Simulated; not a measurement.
**Could SrMg₂Sb₂ exist in this structure?**

Plane-wave DFT with scalar-relativistic PAW potentials. The crystal relaxes under PBE to P-3m1 with a = 4.747 Å, c = 7.879 Å, 30.75 Å³/atom. No spin polarisation.

```cif
data_structure
_symmetry_space_group_name_H-M 'P-3m1'
_symmetry_Int_Tables_number 164
_cell_length_a 4.7468
_cell_length_b 4.7468
_cell_length_c 7.8787
_cell_angle_alpha 90.000
_cell_angle_beta 90.000
_cell_angle_gamma 120.000
_cell_volume 153.74
loop_
_atom_site_label
_atom_site_type_symbol
_atom_site_symmetry_multiplicity
_atom_site_Wyckoff_symbol
_atom_site_fract_x
_atom_site_fract_y
_atom_site_fract_z
_atom_site_occupancy
Sr1 Sr 1 a 0.00000 0.00000 0.00000 1
Mg1 Mg 2 d 0.33333 0.66667 0.62752 1
Sb1 Sb 2 d 0.33333 0.66667 0.25626 1
```

Q: Test it against the elements, against displacements at the zone centre and against strain.

A:
- Energy over the elements: -0.767 eV/atom (PBE, standard states in the same functional, gases uncorrected)
- Optical modes at Γ: all 12 real, 77 to 242 cm⁻¹ (LDA, without the LO-TO term)
- Least eigenvalue of the elastic tensor: 24 GPa (LDA)

It passes all three tests. So it is a local minimum against everything tried and bound against the elements. Modes at other wave vectors, other structures and decomposition into other compounds weren't tested here. The modes and the tensor belong to cells relaxed at their own level (28.56 Å³/atom for the tensor), not to the cell shown; modes and shear constants soften as a cell grows, so the larger cell shown may fail a test that the smaller one passes.

Time and hardware: 9 timed runs behind this needed 0.62 s to 11 min of wall time each (median 6.8 s), on 1 to 4 threads of Intel Xeon Platinum 8175M (Skylake/Cascade Lake), where recorded. Among them: PBE cell relaxation (5 atoms), 36 s on one thread; LDA elastic-constant run (5 atoms), 3.2 min on 2 threads; LDA phonon run, 11 min on 2 threads. Each time covers all that its run computed. Some hosts were shared, and the program was a development build.
